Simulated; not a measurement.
YAgW₂O₈: ¹⁷O NMR of the central transition

Cell: a Materials Project structure (computed, not necessarily an observed phase), atoms as given.

Space group C2/m (No. 12); a = 10.0954, b = 10.8415, c = 7.3298 Å, β = 127.09°.

```
site  Wyckoff  site symmetry       x       y       z
   Y       4g              2  0.5000  0.1987  0.0000
  Ag       4i              m  0.6831  0.0000  0.5174
  W5       4i              m  0.2115  0.0000  0.9688
  W7       4h              2  0.5000  0.3355  0.5000
  O9       8j              1  0.2274  0.1254  0.7567
 O13       8j              1  0.4520  0.2332  0.6481
 O17       8j              1  0.8287  0.8699  0.9133
 O21       4i              m  0.9782  0.0000  0.6583
 O23       4i              m  0.5560  0.0000  0.8641
```

One atom of each set is listed; the run and its k-mesh use a cell of 24 atoms with edges of 7.41, 7.41, 7.33 Å.

Computed with an electronic-structure code: DFT, PBE, plane waves and PAW, scalar-relativistic, 420 eV cutoff, Γ-centred 3×3×4 k-points, Fermi–Dirac smearing 0.02 eV.

¹⁷O has I = 5/2 and Q = -25.58 mb (Pyykkö 2018); at 9.4 T its Larmor frequency is ν₀ = 54.3 MHz. Only the quadrupole interaction is simulated: positions count from each site's isotropic chemical shift, and J coupling is left out, as are shift anisotropy and dipolar coupling, which fast spinning averages.

(1) What does the ¹⁷O spectrum (fast magic-angle spinning) show for each site?

Answers

(1) 

```csv
site,first shell,C_Q (MHz),η,P_Q (MHz),δ_QIS (ppm),breadth (kHz)
O9,"2 W at 1.94–2.14 Å, 1 Y at 2.34 Å; also 1 Ag at 2.98 Å",2.30,0.52,2.40,-11.7,1.48
O13,"1 W at 1.81 Å, 1 Y at 2.35 Å, angle 143°; also 1 Ag at 2.78 Å",0.705,0.52,0.735,-1.10,0.139
O17,"1 W at 1.82 Å, 1 Y at 2.35 Å, angle 145°; also 1 Ag at 2.73 Å",-1.32,0.71,1.43,-4.14,0.516
O21,"3 W at 2.06–2.21 Å, 1 Ag at 2.50 Å",1.69,0.66,1.80,-6.63,0.829
O23,"1 W at 1.88 Å, 1 Ag at 2.35 Å; also 2 Y at 2.58 Å",-2.17,0.57,2.29,-10.6,1.34
```

δ_QIS = −(ν_Q²/30ν₀²)[I(I+1) − 3/4](1 + η²/3) × 10⁶ ppm with ν_Q = 3|C_Q|/[2I(2I−1)]; it falls as 1/B₀² in ppm, and the breadth as 1/B₀ in kHz.

At O23 V_zz runs parallel to the line that joins its two neighbours (within 8°).

At this cell the PBE pressure is -5 GPa, so with PBE the cell would shrink if it were relaxed. The entry's cell may itself be off. The largest force is 1.0 eV/Å, so the atoms aren't at the calculated equilibrium and relaxing them would move these values. Without spin–orbit coupling the gradients at and beside W can be off by some per cent, at some sites by more.

The run behind this (24 atoms in its input) took 72 s of wall time on one thread of Arm Neoverse V1. Command: `dft run input.yaml --threads 1 --pin off --max-ram 2560MiB --backend cpu --events-out ev --progress --plain --runs-dir out`. The host was shared, so the time is rough. The program was a development build.
